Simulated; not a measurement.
## CaF$_{2}$: computed properties

Computed with DFT r2SCAN, scalar-relativistic, plane waves, PAW.

Settings: cutoff 500 eV, Γ-centred mesh 8×8×8 on the computed 3-atom cell, Gaussian smearing of 0.02 eV; no spin polarisation.

The structure is relaxed at this level of theory with its symmetry kept.

It takes space group Fm-3m (No. 225, cubic). The conventional cell has a = 5.439 Å, b = 5.439 Å, c = 5.439 Å, α = 90.00°, β = 90.00°, γ = 90.00°. Around Ca (site symmetry m-3m) lie 8 F at 2.36 Å. Around F (site symmetry -43m) lie 4 Ca at 2.36 Å.

| Quantity | Value |
| --- | --- |
| Volume per atom | 13.41 Å³ |
| Formation energy from the elements' standard states (uncorrected) | -4.245 eV/atom |
| Generalised Kohn–Sham band gap | 8.03 eV, indirect from X to Γ |
| Löwdin character of the top 1 eV of the valence band | F 2p 98 % |
| Electron masses at the edge by Cartesian direction of the standard setting (m_e; degenerate bands sorted by energy; no spin-orbit coupling) | x: 0.56; y: 0.56; z: 0.56 |
| Hole masses at the edge by Cartesian direction of the standard setting (m_e; degenerate bands sorted by energy; no spin-orbit coupling) | x: 0.81; y: 7.2; z: 7.2 |
| Bulk modulus | 90 GPa |
| Its pressure derivative | 4.5 |
| Bader charges (e) | Ca (1 in the cell) 1.69, F (2 in the cell) -0.85 |

Timing: 13 of the runs behind this took 1.6 to 41 s of wall time each (median 1.9 s), on one thread of Intel Xeon 6975P-C (Granite Rapids) or Intel Xeon Platinum 8488C (Sapphire Rapids), where recorded. For example: r2SCAN single point (8 runs), 1.6 to 13 s each; r2SCAN cell relaxation, 7.5 s. Each time covers all that its run computed. Some hosts were shared, and the program was a development build.
